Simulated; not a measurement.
A run of the program is set up as follows.

File input.yaml:

```yaml
crystal:
  lattice:
    - [-1.9907572976, 1.9907572976, 5.7243631815]
    - [1.9907572976, -1.9907572976, 5.7243631815]
    - [1.9907572976, 1.9907572976, -5.7243631815]
  atoms:
    - { symbol: Sr, position: [0.0, 0.0, 0.0] }
    - { symbol: As, position: [0.64864529, 0.64864529, 0.0] }
    - { symbol: As, position: [0.35135471, 0.35135471, 0.0] }
    - { symbol: Co, position: [0.25, 0.75, 0.5], spin: 2.0 }
    - { symbol: Co, position: [0.75, 0.25, 0.5], spin: 2.0 }
hamiltonian:
  xc: revpbe
  pseudopotentials: { kind: paw }
  dispersion: d4
magnetization:
  spin_polarized: true
kpoints:
  mp_grid: { grid: [9, 9, 9] }
scf:
  occupations: { method: fermi_dirac, width: 0.05 }
output:
  forces: true
  stress: true
relax:
  f_tol: 0.01
  max_steps: 40
  cell: { stress_tol: 0.05 }
```

Potentials or basis: built-in PAW.

Command:

```sh
$ dft run input.yaml --threads 2 --pin off --max-ram 5632MiB --backend cpu --events-out ev --progress --plain --runs-dir out
```

Problem. Estimate the space group after relaxing (to 0.05 Å).

Solution. I4/mmm (No. 139).

Problem. What does it give for the net moment?

Solution. 0.90 μB per cell.

The path:
```
step  energy change (eV)  largest force (eV/Å)  volume (Å³)
   1              0.0000                0.6187        90.75
   2             -0.0482                0.0428        86.43
   3             -0.0537                0.0510        87.70
   4             -0.0547                0.0213        87.92
   5             -0.0557                0.0174        88.11
   6             -0.0558                0.0325        87.98
   7             -0.0559                0.0004        88.02
   8             -0.0551                0.0004        88.02
```

Caveat: the plane-wave basis is chosen anew once the cell has moved, so the energies of steps on either side of that aren't comparable; the PAW data sets come from PBE, with cores solved anew for the run's functional, which leaves a small shift of forces and pressure.

The revPBE+D4 cell relaxation behind this (5 atoms in its input) needed 83 s of wall time on 2 threads of Intel Xeon 6975P-C (Granite Rapids), with a peak memory of 0.79 GiB. The host was shared with other jobs. The program was a development build.
